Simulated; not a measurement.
A run of the program is set up as follows.

Contents of input.yaml:

```yaml
crystal:
  lattice:
    - [-2.47805, 2.631704, 1.484833]
    - [2.47805, -2.631704, 1.484833]
    - [2.47805, 2.631704, -1.484833]
  atoms:
    - { symbol: As, position: [0.952416, 0.952416, 0.0] }
    - { symbol: Ga, position: [0.602063, 0.102063, 0.5] }
kpoints:
  mp_grid: { grid: [10, 10, 10] }
  band_path:
    path:
      - [0.0, 0.0, 0.0]
      - [0.3295831545, 0.3295831545, -0.3295831545]
      - [0.3012425056, 0.3579238034, -0.3012425056]
      - [0.0, 0.5, 0.0]
      - [0.25, 0.25, 0.25]
      - [0.5, 0.0, 0.0]
      - [0.6704168455, -0.3295831545, 0.3295831545]
      - [0.5, -0.5, 0.5]
    npoints: 12
scf:
  occupations: { method: fermi_dirac, width: 0.05 }
hamiltonian:
  xc: pbe
  pseudopotentials: { kind: all_electron, lapw: { basis_error: 0.001 } }
output:
  forces: true
  stress: true
  eigenvalues: true
```

Potentials or basis: all-electron LAPW, scalar-relativistic.

Launch:

```sh
$ dft run input.yaml --threads 1 --pin off --max-ram 3072MiB --backend cpu --events-out ev --progress --plain --runs-dir out
```

Q: What does it give for the largest force?

A: 0.016 eV/Å.

Q: Predict the band gap along the path.

A: None (metal or under the smearing width).

Q: What does it give for the pressure?

A: -0.1 GPa.

Forces in eV/Å, atoms in the order of the input:
```
As   0.000  0.000 -0.016
Ga   0.000  0.000  0.016
```

Run time: the PBE band structure behind this (2 atoms in its input) took 88 s on one thread of Arm Neoverse V1, with a peak memory of 0.51 GiB. The host was shared, and the program was a development build.
